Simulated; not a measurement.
Input of a run:

File input.yaml:

```yaml
crystal:
  lattice:
    - [3.18, 0.0, 0.0]
    - [0.0, 3.18, 0.0]
    - [0.0, 0.0, 3.18]
  atoms:
    - { symbol: Pd, position: [0.0, 0.0, 0.0] }
    - { symbol: Ti, position: [0.5, 0.5, 0.5] }
kpoints:
  mp_grid: { grid: [4, 4, 4] }
scf:
  occupations: { method: fermi_dirac, width: 0.02 }
hamiltonian:
  xc: pbe
  pseudopotentials: { kind: all_electron, lapw: { basis_error: 0.004 } }
output:
  forces: true
  stress: true
  eigenvalues: true
```

Potentials or basis: all-electron LAPW, scalar-relativistic.

Run with:

```console
$ dft run input.yaml --threads 1 --pin off --max-ram 3072MiB --backend cpu --events-out ev --progress --plain --runs-dir out
```

(1) What does it give for the band gap on the k mesh?

(2) What does it give for the pressure?

Results:

(1) none (metal or under the smearing width).

(2) -0.8 GPa.

Caveat: the k mesh is coarse (spacing up to 0.49 Å⁻¹), so the values aren't converged.

Run time: the PBE single point behind this (2 atoms in its input) took 2.5 s of wall time on one thread of Arm Neoverse V2, with a peak memory of 0.22 GiB. The host was shared with other jobs. The program was a development build.
